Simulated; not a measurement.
Crystal: GdSi2Ru2.

```xyz
5
Lattice="-2.0881 2.0881 4.8036 2.0881 -2.0881 4.8036 2.0881 2.0881 -4.8036" Properties=species:S:1:pos:R:3 pbc="T T T"
Gd    0.0000    0.0000    0.0000
Ru    0.0000    2.0881    2.4018
Ru    2.0881    0.0000    2.4018
Si    0.0000    0.0000    6.0861
Si    0.0000    0.0000    3.5210
```

The cell is a database's computed one.

- Program: an electronic-structure code
- Task: single point
- Functional: PBEsol
- Potentials or basis: built-in PAW
- Cutoff: 420 eV (not typed: the program's choice for these potentials)
- k mesh: 9 × 9 × 9
- Occupations: fermi-dirac, width 0.05 eV
- Spin: collinear spin, ferromagnetic start
- Starting moments: [7.0, 1.0, 1.0, 0.0, 0.0] μB

On this cell: pressure -3.1 GPa; largest force 0.034 eV/Å; net moment 7.09 μB per cell; site moments Gd +6.99; Ru -0.01; Si -0.00 μB; band gap on the k mesh none (metal or under the smearing width).

The same run follows on a disturbed copy (atoms moved at random, drawn with an rms of 0.05 Å):

```
Gd Ru Si
1.0
    -2.08809    2.08809    4.80359
     2.08809   -2.08809    4.80359
     2.08809    2.08809   -4.80359
Gd Ru Si
1 2 2
Direct
  0.99292 0.99998 0.99578
  0.74381 0.24482 0.48575
  0.24404 0.74871 0.47973
  0.63198 0.63580 0.99862
  0.36393 0.37002 0.99649
```

Question: What changes?

Answer: The energy (extrapolated to zero smearing) moves by +8.2 meV/atom; pressure -3.0 GPa; largest force 0.897 eV/Å; net moment 7.09 μB per cell; site moments Gd +6.98; Ru -0.00; Si -0.00 μB; band gap on the k mesh none (metal or under the smearing width).

Forces on the atoms (eV/Å):
```
Gd  -0.052 -0.001  0.202
Ru   0.339  0.013  0.032
Ru   0.494  0.509 -0.549
Si  -0.346 -0.389  0.172
Si  -0.436 -0.131  0.144
```

Stress tensor (GPa, compression positive):
```
-2.33 -0.05 -0.17
-0.05 -4.25  0.47
-0.17  0.47 -2.43
```

Caveats: spin-orbit coupling is left out, which moves the levels of the heavy elements; without U or exact exchange the f levels are misplaced, which can shift volumes; the PAW data sets come from PBE, with cores solved anew for the run's functional, which leaves a small shift of forces and pressure.

Of two timed runs behind this (PBEsol single point; inputs of 5 atoms), the shorter took 50 s of wall time and the longer 6.1 min, on 2 threads of AMD EPYC 7R43 (Zen 3). Launch command: `dft run input.yaml --threads 2 --pin off --max-ram 5632MiB --backend cpu --events-out ev --progress --plain --runs-dir out`. The hosts were shared, and the program was a development build.
